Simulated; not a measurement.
## SiH₈N₂F₆: a run for the field gradients

```yaml
crystal:
  lattice:
    - [5.8955, 0.0, 0.0]
    - [-2.94775, 5.105652768, 0.0]
    - [0.0, 0.0, 9.599]
  atoms:
    - { symbol: Si, position: [0.3333333333, 0.6666666667, 0.2435769518] }
    - { symbol: Si, position: [0.6666666667, 0.3333333333, 0.7435769518] }
    - { symbol: H, position: [0.5715103376, 0.1430206752, 0.4033832534] }
    - { symbol: H, position: [0.4284896624, 0.5715103376, 0.9033832534] }
    - { symbol: H, position: [0.8569793248, 0.4284896624, 0.4033832534] }
    - { symbol: H, position: [0.4284896624, 0.8569793248, 0.9033832534] }
    - { symbol: H, position: [0.5715103376, 0.4284896624, 0.4033832534] }
    - { symbol: H, position: [0.1430206752, 0.5715103376, 0.9033832534] }
    - { symbol: H, position: [0.8093412888, 0.9046706444, 0.5541610553] }
    - { symbol: H, position: [0.9046706444, 0.8093412888, 0.0541610553] }
    - { symbol: H, position: [0.0953293556, 0.9046706444, 0.5541610553] }
    - { symbol: H, position: [0.1906587112, 0.0953293556, 0.0541610553] }
    - { symbol: H, position: [0.0953293556, 0.1906587112, 0.5541610553] }
    - { symbol: H, position: [0.9046706444, 0.0953293556, 0.0541610553] }
    - { symbol: H, position: [0.6666666667, 0.3333333333, 0.2612042118] }
    - { symbol: H, position: [0.3333333333, 0.6666666667, 0.7612042118] }
    - { symbol: H, position: [0.0, 0.0, 0.6962412709] }
    - { symbol: H, position: [0.0, 0.0, 0.1962412709] }
    - { symbol: "N", position: [0.6666666667, 0.3333333333, 0.3682394973] }
    - { symbol: "N", position: [0.3333333333, 0.6666666667, 0.8682394973] }
    - { symbol: "N", position: [0.0, 0.0, 0.5891069735] }
    - { symbol: "N", position: [0.0, 0.0, 0.0891069735] }
    - { symbol: F, position: [0.0583299409, 0.5291649705, 0.1408325098] }
    - { symbol: F, position: [0.5291649705, 0.0583299409, 0.6408325098] }
    - { symbol: F, position: [0.4708350295, 0.5291649705, 0.1408325098] }
    - { symbol: F, position: [0.9416700591, 0.4708350295, 0.6408325098] }
    - { symbol: F, position: [0.4708350295, 0.9416700591, 0.1408325098] }
    - { symbol: F, position: [0.5291649705, 0.4708350295, 0.6408325098] }
    - { symbol: F, position: [0.1955482536, 0.3910965072, 0.3477635464] }
    - { symbol: F, position: [0.8044517464, 0.1955482536, 0.8477635464] }
    - { symbol: F, position: [0.6089034928, 0.8044517464, 0.3477635464] }
    - { symbol: F, position: [0.8044517464, 0.6089034928, 0.8477635464] }
    - { symbol: F, position: [0.1955482536, 0.8044517464, 0.3477635464] }
    - { symbol: F, position: [0.3910965072, 0.1955482536, 0.8477635464] }
kpoints:
  Mp_grid: { grid: [4, 4, 2] }
scf:
  occupations: { method: fermi_dirac, width: 0.02 }
  max_iter: 80
hamiltonian:
  xc: pbe
  pseudopotentials: { kind: paw }
output:
  forces: true
  stress: true
  populations: true
  efg:
    quadrupole_moments_barn: { H: 0.00285783, "N": 0.02044 }
    contact_densities: true
```

```sh
dft run input.yaml --threads 1 --pin off --max-ram 2560MiB --backend cpu --events-out ev --progress --plain --runs-dir out
```

(1) Does this calculation finish, and if not, why?

## Answers

(1) The program refused the input. The input holds a misspelt key. The program says:

```
Error: YAML parse error: error: line 42 column 3: unknown field `Mp_grid`, expected one of mp_grid, list, band_path, initial_grid, further_shifts
  --> <input>:42:3
   |
40 |     - { symbol: F, position: [0.3910965072, 0.1955482536, 0.8477635…
41 | kpoints:
42 |   Mp_grid: { grid: [4, 4, 2] }
   |   ^ unknown field `Mp_grid`, expected one of mp_grid, list, band_path, initial_grid, further_shifts
43 | scf:
44 |   occupations: { method: fermi_dirac, width: 0.02 }
   |
```

Against a sound input the change was `kpoints.mp_grid`: mp_grid → Mp_grid; `scf.max_iter`: not typed → 80.

With the sound settings the run converges and gives V_zz (10²¹ V/m²) Si -0.012 (η 0.00), H3 3.08 (η 0.01), H9 3.08 (η 0.01), H15 3.15 (η 0.00), H17 3.15 (η 0.00), N19 0.092 (η 0.00), among others; a site carries the number of its first atom in the input. These hold for the positions as typed, which a relaxation reached. The lattice is static: at room temperature ammonium may turn and average the couplings of its hydrogen. The entry's hydrogen positions were far off; the other atoms hardly move on relaxation.
